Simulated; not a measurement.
The system is TiPt.

```
Pt Ti
1.0
     3.19200    0.00000    0.00000
     0.00000    3.19200    0.00000
     0.00000    0.00000    3.19200
Pt Ti
1 1
Direct
  0.00000 0.00000 0.00000
  0.50000 0.50000 0.50000
```

- Program: an electronic-structure code
- Task: relaxation of cell and atoms
- Functional: RPBE
- Dispersion: D3(BJ)
- Potentials or basis: built-in PAW
- Cutoff: 420 eV (not typed: the program's choice for these potentials)
- k mesh: 8 × 8 × 8
- Occupations: fermi-dirac, width 0.05 eV
- Spin: no spin polarisation

At the start: volume 16.26 Å³/atom.

Q: Where does the relaxation end?

A: It ends after 8 steps and the volume is 13.28 Å³/atom (-18.3 %); space group Pm-3m (No. 221, to 0.05 Å).

Step by step:
```csv
step,energy change (eV),largest force (eV/Å),volume (Å³)
1,0.0000,0.0000,32.52
2,-0.8525,0.0000,27.99
3,-0.9103,0.0000,26.01
4,-0.9217,0.0000,26.57
5,-0.9217,0.0000,26.56
6,-0.9178,0.0000,26.56
7,-0.9177,0.0000,26.57
8,-0.9177,0.0000,26.57
```

Final structure:
```
Pt Ti
1.0
     2.98398    0.00000    0.00000
     0.00000    2.98398    0.00000
     0.00000    0.00000    2.98398
Pt Ti
1 1
Direct
  0.00000 0.00000 0.00000
  0.50000 0.50000 0.50000
```

Caveat: the volume moved by over 15 %; the plane-wave basis is chosen anew once the cell has moved, so the energies of steps on either side of that aren't comparable; the volume moved by -18 % from the deposited cell, more than functionals usually miss; pairwise dispersion overbinds metals, which lowers pressure and volume; the PAW data sets come from PBE, with cores solved anew for the run's functional, which leaves a small shift of forces and pressure.

Timing: the RPBE+D3(BJ) cell relaxation behind this (2 atoms in its input) took 15 s of wall time on 2 threads of Intel Xeon at 2.5 GHz (Skylake/Cascade Lake), with a peak memory of 0.36 GiB. Launch command: `dft run input.yaml --threads 2 --pin off --max-ram 5632MiB --backend cpu --events-out ev --progress --plain --runs-dir out`. The host was shared, and the program was a development build.
